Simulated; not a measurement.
Runs of the program on TlBi2. It takes space group P6/mmm (No. 191, hexagonal). Conventional cell: a = 5.709 Å, b = 5.709 Å, c = 3.394 Å, α = 90.00°, β = 90.00°, γ = 120.00°. Around Bi (site symmetry -6m2) lie 5 Bi at 3.30 to 3.39 Å and 6 Tl at 3.71 Å. Tl (site symmetry 6/mmm) is surrounded by 2 Tl at 3.39 Å and 12 Bi at 3.71 Å. The cell is a database's computed one.

```csv
task,level,spin,k mesh,cutoff (eV),smearing,points for each segment of the path,gap on the mesh (eV),pressure (GPa)
band structure,revPBE,off,6 × 6 × 8,420,fermi-dirac 0.05 eV,14,none,1.9
band structure,r2SCAN,off,6 × 6 × 8,500,fermi-dirac 0.05 eV,14,none,(a)
band structure,PBEsol,"SOC, no magnetisation",5 × 5 × 6,420,fermi-dirac 0.05 eV,14,none,-1.2
single point,PBE,off,6 × 6 × 8,420,gaussian 0.012 eV,-,none,0.8
band structure,RPBE,off,6 × 6 × 8,420,fermi-dirac 0.05 eV,14,none,(b)
```

Alike in all rows: potentials or basis built-in PAW; cell as given.

Fill in the values left out.

(a) 0.1; (b) 2.3.

Caveats: spin-orbit coupling is left out, which moves the levels of the heavy elements (some runs); the PAW data sets come from PBE, with cores solved anew for the run's functional, which leaves a small shift of forces and pressure (some runs).

A k mesh can miss the band edges, and rows without SOC leave out spin-orbit coupling on Bi, Tl.

A gap of «none» marks a metal or a gap under the smearing width.

Cost: 5 timed runs behind this (inputs of 3 atoms) took 11 s to 2.4 min of wall time each (median 20 s), on 1 to 2 threads of Intel Xeon at 2.3 GHz or Intel Xeon at 2.5 GHz (Skylake/Cascade Lake). For example: PBE single point, 11 s on 2 threads; PBEsol band structure with spin-orbit coupling, 2.4 min on one thread. The times give a sense of scale, and aren't a controlled comparison. The hosts were shared with other jobs. The program was a development build.
